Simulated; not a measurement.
**ZrO2: band structure with PBE**

Crystal: ZrO2.

```xyz
6
Lattice="4.8677 0.0000 0.0000 0.0000 4.8677 0.0000 0.0000 0.0000 3.2588" Properties=species:S:1:pos:R:3 pbc="T T T"
Zr    2.4339    2.4339    1.6294
Zr    0.0000    0.0000    0.0000
O     1.4876    3.3801    0.0000
O     3.9214    3.9214    1.6294
O     0.9463    0.9463    1.6294
O     3.3801    1.4876    0.0000
```

Measurements of this composition are mostly on another form, of space group No. 14.

- Program: an electronic-structure code
- Task: band structure
- Functional: PBE
- Potentials or basis: built-in PAW
- Cutoff: 420 eV (not typed: the program's choice for these potentials)
- k mesh: 5 × 5 × 6
- Occupations: fermi-dirac, width 0.05 eV
- Spin: no spin polarisation
- Path: [["G", "X", "M", "G", "Z", "R", "A", "Z"], ["X", "R"], ["M", "A"]]
- Points for each segment of the path: 14

```
Pressure                : 3.0 GPa
Largest force           : 0.006 eV/Å
Band gap on the k mesh  : 3.62 eV, direct
Band gap along the path : 3.62 eV, indirect (least direct gap 3.62 eV)
```

Forces in eV/Å, atoms in the order of the input:
```
Zr   0.000  0.000  0.000
Zr   0.000  0.000  0.000
O    0.004 -0.004  0.000
O    0.004  0.004  0.000
O   -0.004 -0.004  0.000
O   -0.004  0.004  0.000
```

Stress tensor (GPa, compression positive):
```
3.12 0.00 0.00
0.00 3.12 0.00
0.00 0.00 2.67
```

Levels at the corners of the path, in eV from the valence-band top:
```tsv
point	band 20	band 21	band 22	band 23	band 24	band 25	band 26	band 27	band 28	band 29
Γ	-1.48	-0.75	-0.53	-0.53	0.00	3.62	3.79	4.41	4.68	4.68
X	-2.61	-1.39	-1.39	-0.64	-0.64	4.21	4.21	5.27	5.27	5.62
M	-1.71	-1.07	-1.07	-0.79	-0.79	3.67	3.67	4.73	4.73	5.75
Γ	-1.48	-0.75	-0.53	-0.53	0.00	3.62	3.79	4.41	4.68	4.68
Z	-2.04	-1.94	-1.94	-0.84	-0.84	4.85	4.85	5.19	5.19	5.38
R	-1.62	-1.59	-1.59	-0.91	-0.91	3.62	3.62	5.38	5.38	6.01
A	-1.92	-1.07	-1.07	-0.48	-0.48	4.40	4.40	5.18	5.18	5.42
Z	-2.04	-1.94	-1.94	-0.84	-0.84	4.85	4.85	5.19	5.19	5.38
X	-2.61	-1.39	-1.39	-0.64	-0.64	4.21	4.21	5.27	5.27	5.62
R	-1.62	-1.59	-1.59	-0.91	-0.91	3.62	3.62	5.38	5.38	6.01
M	-1.71	-1.07	-1.07	-0.79	-0.79	3.67	3.67	4.73	4.73	5.75
A	-1.92	-1.07	-1.07	-0.48	-0.48	4.40	4.40	5.18	5.18	5.42
```

It took 9.2 s on 2 threads of Arm Neoverse V2 (shared host), peak memory 0.42 GiB.

Caveat: the pressure holds a Pulay correction of +0.6 GPa for the finite cutoff. PBE gaps usually lie below the measured ones, often by a third to a half.
